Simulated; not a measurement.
Ru2Si3 (P-4c2): the band gap by level of theory

All numbers come from a PAW code. Non-magnetic throughout; all numbers are computed.

Ru2Si3 (P-4c2) from a database of computed structures, relaxed with r2SCAN. Around Si lie 5 Ru at 2.33–2.59 Å; around Si lie 4 Ru at 2.30–2.60 Å; around Ru lie 8 Si at 2.43–2.59 Å; around Ru lie 6 Si at 2.30–2.59 Å; around Ru lie 6 Si at 2.33–2.60 Å.

Space group P-4c2 (No. 116). a = 5.568 Å, b = 5.568 Å, c = 8.862 Å, α = 90.00°, β = 90.00°, γ = 90.00°
```
atom  site  symmetry       x       y       z
  Si    4f       ..2  0.8285  0.8285  0.7500
  Si    8j         1  0.2037  0.6444  0.5930
  Ru    2c      -4..  0.0000  0.0000  0.5000
  Ru    2b      2.22  0.5000  0.5000  0.7500
  Ru    4i       2..  0.0000  0.5000  0.8725
```

Relaxed lattice by functional, symmetry kept:
```json
{"functional": "PBE", "k mesh": "4×4×4", "a (Å)": "5.596", "c (Å)": "8.926", "volume (Å³/atom)": "13.98"}
{"functional": "r2SCAN", "k mesh": "4×4×4", "a (Å)": "5.568", "c (Å)": "8.862", "volume (Å³/atom)": "13.74"}
```

Gaps on the r2SCAN cell, each the least over its mesh and the special points:
```json
{"level": "PBE", "k mesh": "6×6×4", "gap (eV)": "0.43", "kind": "direct", "edges": "Γ", "least direct gap (eV)": "0.43"}
{"level": "PBE+SOC", "k mesh": "6×6×4", "gap (eV)": "0.43", "kind": "direct", "edges": "Γ", "least direct gap (eV)": "0.43"}
{"level": "r2SCAN", "k mesh": "6×6×4", "gap (eV)": "0.52", "kind": "direct", "edges": "Γ", "least direct gap (eV)": "0.52"}
{"level": "HSE06", "k mesh": "4×4×2", "gap (eV)": "0.87", "kind": "direct", "edges": "Γ", "least direct gap (eV)": "0.87"}
{"level": "PBE0", "k mesh": "4×4×2", "gap (eV)": "1.52", "kind": "direct", "edges": "Γ", "least direct gap (eV)": "1.52"}
```
PBE, PBE+SOC: smearing of 0.02 eV; the others have fixed occupations.
Wave cutoffs: 420 eV, 500 eV (r2SCAN).

With HSE06 the gap is 0.87 eV and direct, at Γ. Spin-orbit coupling changes the PBE gap by -0.01 eV, to 0.43 eV.

r2SCAN covers 20 % of the step from PBE to HSE06. For gaps to 0.1 eV, spin-orbit coupling (up to 0.01 eV here) can be left out. Among these functionals the gap stays direct.

r2SCAN (ground state on 4×4×2): The electronic dielectric tensor ε∞ is 19.2 along x and y, 20.3 along z. Born charges, averaged over directions: Si +3.90 to +4.16, Ru -6.63 to -5.48 e. The program notes that the ground state's band table doesn't vouch for all the bands that the response reads. The program warns that the response isn't settled on this k mesh.

Only the levels marked +SOC include spin-orbit coupling.

The meshes of the hybrids are coarse, so their gaps aren't converged to the digits shown.

Run times: 8 timed runs behind this (inputs of 20 atoms) took 6.5 s to 2.2 min of wall time each (median 27 s), on one NVIDIA H100 GPU, with 2 threads of AMD EPYC 7R13 (Zen 3). For example: r2SCAN single point, 11 s; PBE band structure, 11 s; PBE relaxation, 21 s; r2SCAN relaxation, 32 s; PBE0 single point, 1.8 min; HSE06 single point, 2.2 min. This isn't a like-for-like benchmark. The hosts were shared, so the times are rough. The program was a development build.
